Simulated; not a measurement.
Write the native input for the program that does the following.

```
Task                                : phonons
Functional                          : PBE
Potentials or basis                 : built-in PAW
Cutoff                              : 420 eV (not typed: the program's choice for these potentials)
k mesh                              : 8 × 8 × 8
Occupations                         : fermi-dirac, width 0.05 eV
Spin                                : no spin polarisation
q mesh                              : 2 × 2 × 2
Path                                : [["G", "L", "B1"], ["B", "Z", "G", "X"], ["Q", "F", "P1", "Z"], ["L", "P"]]
Points for each segment of the path : 8
```

Crystal: BiO.

```
Bi O
1.0
     1.99990    1.15464    3.12233
    -1.99990    1.15464    3.12233
     0.00000   -2.30928    3.12233
Bi O
1 1
Cartesian
  0.0000 0.0000 0.0681
  0.0000 0.0000 2.5078
```

The cell comes from a database or a generator and needn't be the stable form of this composition.

These files were run (other wordings do the same):

input.yaml

```yaml
crystal:
  lattice:
    - [1.9998985427, 1.154641962, 3.1223286876]
    - [-1.9998985427, 1.154641962, 3.1223286876]
    - [0.0, -2.309283924, 3.1223286876]
  atoms:
    - { symbol: Bi, position: [0.007272, 0.007272, 0.007272] }
    - { symbol: O, position: [0.267728, 0.267728, 0.267728] }
hamiltonian:
  xc: pbe
  pseudopotentials: { kind: paw }
kpoints:
  mp_grid: { grid: [8, 8, 8] }
scf:
  occupations: { method: fermi_dirac, width: 0.05 }
phonons:
  method: dfpt
  qmesh: [2, 2, 2]
  temperatures: { t_max: 1000, t_step: 100 }
  qpath:
    path:
      - [[0.0, 0.0, 0.0], [0.5, 0.0, 0.0], [0.5, 0.2578354534, -0.2578354534]]
      - [[0.7421645466, 0.5, 0.2578354534], [0.5, 0.5, 0.5], [0.0, 0.0, 0.0], [0.3789177267, 0.0, -0.3789177267]]
      - [[0.6210822733, 0.3789177267, 0.0], [0.5, 0.5, 0.0], [0.6210822733, 0.6210822733, 0.2578354534], [0.5, 0.5, 0.5]]
      - [[0.5, 0.0, 0.0], [0.7421645466, 0.3789177267, 0.3789177267]]
    npoints: 8
```

Potentials or basis: built-in PAW.

Launch:

```console
$ dft run input.yaml --threads 2 --pin off --max-ram 5632MiB --backend cpu --events-out ev --progress --plain --runs-dir out
```

Results of the run:

The band gap on the k mesh is none (metal or under the smearing width) and the highest phonon frequency is 159 cm⁻¹. The most unstable mode is 248i cm⁻¹.

Caveat: some modes are imaginary; spin-orbit coupling is left out, which moves the levels of the heavy elements; the q mesh is small, so phonon branches between its points and thermal values are rough; an odd number of electrons without spin polarisation forces a metal; a magnetic or distorted state may lie lower; some levels weren't fully converged.

It took 2.4 min on 2 threads of Intel(R) Xeon(R) Processor @ 2.50GHz (Skylake/Cascade Lake) (shared host), peak memory 0.76 GiB.
